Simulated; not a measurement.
NbC (Niobocarbide) under changes of volume

One of the cells (11.158 Å³/atom); the others are scaled copies at fixed shape and fractional positions:

```xyz
2
Lattice="0.0000 2.2346 2.2346 2.2346 0.0000 2.2346 2.2346 2.2346 0.0000" Properties=species:S:1:pos:R:3 pbc="T T T"
Nb    0.0000    0.0000    0.0000
C     2.2346    2.2346    2.2346
```

```yaml
Program: an electronic-structure code
Functional: PBEsol
Potentials_or_basis: all-electron LAPW, scalar-relativistic
Cutoff: 311 eV (chosen from the basis error)
Basis_error_allowed: 0.0005 eV/atom
k_mesh: 10 × 10 × 10
Occupations: fermi-dirac, width 0.05 eV
Spin: no spin polarisation
```

```tsv
volume (Å³/atom)	energy over the lowest point (meV/atom)	pressure (GPa)
10.488	26.29	17.2
10.711	7.93	9.3
10.934	0.00	2.2
11.158	1.46	-4.2
11.381	11.38	-9.9
11.604	28.89	-15.1
11.827	?	?
```

What does the run at 11.827 Å³/atom give?

Energy over the lowest point 53.24 meV/atom; pressure -19.7 GPa.

Worked out: A Birch-Murnaghan fit of order 3 (a polynomial in V^(-2/3)) to the other rows has its minimum at 11.01 Å³/atom with B0 = V·E''(V) = 321 GPa and B' = 4.2. It gives 53.24 meV/atom at 11.827 Å³/atom, against the run's 53.24, and -dE/dV = -19.8 GPa, against -19.7.

Energies are extrapolated to zero smearing.

Time and hardware: 7 timed runs behind this (PBEsol single point; inputs of 2 atoms) needed 6.5 to 9.9 s of wall time each (median 8.2 s), on one thread of Arm Neoverse V2. Launch command: `dft run input.yaml --threads 1 --pin off --max-ram 3072MiB --backend cpu --events-out ev --progress --plain --runs-dir out`. The hosts were shared with other jobs. The program was a development build.
